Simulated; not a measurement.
Crystal: CaHI.

```
CELL_PARAMETERS angstrom
4.07100 0.00000 0.00000
0.00000 4.07100 0.00000
0.00000 0.00000 8.94100
ATOMIC_POSITIONS crystal
I 0.50000 0.00000 0.32500
I 0.00000 0.50000 0.67500
Ca 0.50000 0.00000 0.84000
Ca 0.00000 0.50000 0.16000
H 0.50000 0.50000 0.00000
H 0.00000 0.00000 0.00000
```

| Property | Result |
| --- | --- |
| Program | unnamed code |
| Task | relaxation of cell and atoms |
| Functional | PBEsol |
| Potentials or basis | built-in PAW |
| Cutoff | 420 eV (not typed: the program's choice for these potentials) |
| k mesh | 7 × 7 × 3 |
| Occupations | fermi-dirac, width 0.05 eV |
| Spin | no spin polarisation |

At the start: volume 24.70 Å³/atom.

Problem. How do energy, volume and symmetry change on relaxing?

Solution. It ends after 5 steps and the volume is 23.09 Å³/atom (-6.5 %); space group P4/nmm (No. 129, to 0.05 Å).

Step by step:
| step | energy change (eV) | largest force (eV/Å) | volume (Å³) |
| --- | --- | --- | --- |
| 1 | 0.0000 | 0.8545 | 148.18 |
| 2 | -0.2669 | 0.2488 | 140.17 |
| 3 | -0.2913 | 0.0504 | 139.46 |
| 4 | -0.2926 | 0.0046 | 138.57 |
| 5 | -0.2906 | 0.0047 | 138.57 |

Final structure:
```
I Ca H
1.0
     3.97172    0.00000    0.00000
     0.00000    3.97172    0.00000
     0.00000    0.00000    8.78438
I Ca H
2 2 2
Direct
  0.50000 0.00000 0.31217
  0.00000 0.50000 0.68783
  0.50000 0.00000 0.86445
  0.00000 0.50000 0.13555
  0.50000 0.50000 0.00000
  0.00000 0.00000 0.00000
```

Caveat: the plane-wave basis is chosen anew once the cell has moved, so the energies of steps on either side of that aren't comparable; the PAW data sets come from PBE, with cores solved anew for the run's functional, which leaves a small shift of forces and pressure.

Timing: the PBEsol cell relaxation behind this (6 atoms in its input) took 26 s of wall time on 2 threads of AMD EPYC 7R43 (Zen 3), with a peak memory of 0.5 GiB. The command was `dft run input.yaml --threads 2 --pin off --max-ram 5632MiB --backend cpu --events-out ev --progress --plain --runs-dir out`. The host was shared, and the program was a development build.
